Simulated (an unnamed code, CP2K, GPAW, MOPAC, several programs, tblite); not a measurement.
## Many methods on one cell: HgO (P3_221)

HgO (P3_221) from a database of computed structures, relaxed with r2SCAN+rVV10 in the unnamed code, was computed with several methods. It is trigonal, P3_221 (No. 154); conventional cell a = 3.567 Å, c = 8.743 Å, 16.06 Å³ an atom. Around Hg lie 2 O at 2.04 Å; around O lie 2 Hg at 2.04 Å. (Simulation; spin polarisation is off.)

```cif
data_structure
_symmetry_space_group_name_H-M 'P3_221'
_symmetry_Int_Tables_number 154
_cell_length_a 3.5670
_cell_length_b 3.5670
_cell_length_c 8.7430
_cell_angle_alpha 90.000
_cell_angle_beta 90.000
_cell_angle_gamma 120.000
_cell_volume 96.34
loop_
_atom_site_label
_atom_site_type_symbol
_atom_site_symmetry_multiplicity
_atom_site_Wyckoff_symbol
_atom_site_fract_x
_atom_site_fract_y
_atom_site_fract_z
_atom_site_occupancy
Hg1 Hg 3 a 0.75841 0.75841 0.00000 1
O1 O 3 b 0.46209 0.46209 0.50000 1
```

Gaps and times are for a single point on this cell; volume and bulk modulus come from each method's own relaxation or energy curve at fixed shape, which is too stiff where a cell has free coordinates or axes. Times are rough, from shared hosts (Arm Neoverse V2), and each method has its own mesh and cell size. A dagger marks a closed or tiny gap in a crystal that DFT finds insulating: a failure of the method or a wrong SCF state. A double dagger marks a value from a curve with shape and coordinates held. PM6 (MOPAC), PM7 (MOPAC), GFN1-xTB (tblite), GFN2-xTB (tblite) treat a cluster of cells at its zone centre, which samples few k points: where these miss a band edge, the gap comes out too large for that reason alone. Gaps from k meshes are read at a limited set of points (mesh, symmetry points, PBE's band edges), so each method's own least gap may be somewhat smaller. xTB and the PM methods were fitted mostly to molecules, and can miss a solid's gap by electronvolts. Minimal bases can be far off for gaps. Curves at held shape can't give the bulk modulus of a layered or molecular crystal, so none is listed. GLLB-SC's gap includes the derivative discontinuity. d marks a direct gap, i an indirect one (no mark: not told apart), a dash a value that wasn't computed or didn't pass its checks.

```tsv
method	kind	gap (eV)	own volume (Å³/atom)	bulk modulus (GPa)	atoms computed	processor time
GFN1-xTB (tblite)	tight binding	0.05†	–	–	54	–
PM6 (MOPAC)	semi-empirical	8.12	–	–	54	–
PM7 (MOPAC)	semi-empirical	5.61	16.43‡	–	54	–
GFN2-xTB (tblite)	tight binding	0.27†	15.04‡	–	54	–
light PBE (260 eV, its own mesh)	light plane-wave	1.26 i	–	–	6	3.3 s
PBE/SZV (CP2K)	small basis	1.17 i	–	–	6	–
PBE	semilocal	1.33 i	–	–	6	23 s
PBE/DZVP (CP2K)	small basis	1.28 i	17.39‡	–	6	–
r2SCAN	semilocal	1.59 i	–	–	6	52 s
GLLB-SC (GPAW)	model potential	2.32	–	–	6	–
```

Against r2SCAN (1.59 eV) and with closed or daggered gaps left aside, the nearest gap at the points sampled is that of PBE (-0.26 eV) and the farthest that of PM6 (MOPAC) (+6.53 eV). r2SCAN is only a yardstick of convenience: semilocal gaps usually lie below measured ones, which GLLB-SC and hybrids aim to mend.

Spin-orbit coupling is left out; in compounds of Pb, Bi, Tl or Hg it can lower a gap by up to about 1 eV, split its edges or invert the bands.
